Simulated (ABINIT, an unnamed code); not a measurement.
Given: the input of a run of the unnamed code on NbRu3. Atoms were shifted at random by some hundredths of an Å from the given cell, which wasn't relaxed again for these runs. The cell comes from a database or a generator and needn't be the stable form of this composition.

input.yaml

```yaml
crystal:
  lattice:
    - [3.88511099, 0.0, 0.0]
    - [0.0, 3.88511099, 0.0]
    - [0.0, 0.0, 3.88511099]
  atoms:
    - { symbol: Ru, position: [0.497998, -0.000765, 0.498319] }
    - { symbol: Ru, position: [0.505264, 0.507505, -0.010557] }
    - { symbol: Ru, position: [-0.005908, 0.497487, 0.489513] }
    - { symbol: Nb, position: [0.001305, -0.022478, -0.003036] }
kpoints:
  mp_grid: { grid: [7, 7, 7] }
scf:
  occupations: { method: fermi_dirac, width: 0.05 }
hamiltonian:
  xc: pbesol
  pseudopotentials: { kind: all_electron, lapw: { basis_error: 0.001 } }
output:
  forces: true
  stress: true
  eigenvalues: true
  populations: true
```

Potentials or basis: all-electron LAPW, scalar-relativistic.

The run is started by

```bash
$ dft run input.yaml --threads 2 --pin off --max-ram 8192MiB --backend cpu --events-out ev --progress --plain --runs-dir out
```

Problem. Translate it to ABINIT 10.8.3 (patched build). Potentials or basis there: PseudoDojo NC SR PBEsol v0.4.1 standard, cutoff 1143 eV.

Solution. As run (cutoffs and basis follow the program's own potentials, and thresholds, step limits or extra output files can differ):

File run.abi:

```
# Pseudopotentials
pp_dirpath "./"
pseudos "Ru.upf, Nb.upf"

# Structure
acell 3*1.0 Angstrom
rprim
     3.8851109900     0.0000000000     0.0000000000
     0.0000000000     3.8851109900     0.0000000000
     0.0000000000     0.0000000000     3.8851109900
ntypat 2
znucl 44 41
natom 4
typat 1 1 1 2
xcart
     3.6561995924    -0.0056164737     3.6585563088
     3.7095450802     3.7259980444    -0.0775073376
    -0.0433753292     3.6524479348     3.5939044556
     0.0095810434    -0.1650288845    -0.0222896919
chkprim 0
chksymtnons 0
tolsym 1.0e-6

# Plane-wave basis
ecut 1142.878222 eV

# k points
kptopt 1
ngkpt 7 7 7
nshiftk 1
shiftk 0.0 0.0 0.0

# Exchange and correlation
ixc -116133

# Bands and occupations
nband 37
occopt 3
tsmear 0.05 eV

# SCF cycle
nstep 100
tolvrs 1.0e-10

# Output
iomode 3
prtwf 0
prteig 0
prtebands 0
enunit 1
prtden 1
prtvha 1
prtvclmb 1
prtpot 1
prtelf 1
```

Potentials or basis: PseudoDojo NC SR PBEsol v0.4.1 standard.

Run with:

```sh
$ mpirun --bind-to none -np 4 abinit run.abi > log 2>&1
```

Both were run:

|  | unnamed code | ABINIT |
| --- | --- | --- |
| Pressure | -6.6 GPa | -6.3 GPa |
| Largest force | 0.728 eV/Å | 0.739 eV/Å |

Where the unnamed code's input types no cutoff or centring, it takes its own default and a Γ-centred mesh.

Pressure is positive in compression.

Wall times with 4 atoms in the input: PBEsol single point in the unnamed code, 2 min on 2 threads of Intel Xeon 6975P-C (Granite Rapids). The hosts were shared, so the times are rough. The unnamed code was a development build.
